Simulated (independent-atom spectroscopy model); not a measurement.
# Neutron scattering length density of Na₃SO₄F

Material: Na₃SO₄F, density 2.69 g/cm³ (from a cell in the Crystallography Open Database). Calculated from tabulated bound coherent scattering lengths (real part) and cross sections, with absorption scaled as 1/v; nuclear scattering only.

Wavelength 10 Å.

```
Scattering length density                                : 3.75 × 10⁻⁶ Å⁻²
Critical q                                               : 0.0137 Å⁻¹
Absorption coefficient                                   : 0.104 cm⁻¹
Incoherent coefficient                                   : 0.0428 cm⁻¹
N × coherent cross section (no crystal structure)        : 0.237 cm⁻¹
1/e length, absorption and incoherent                    : 68.0 mm
X-ray scattering length density at Cu Kα (rₑNΣf₁, Henke) : 22.6 × 10⁻⁶ Å⁻²
```
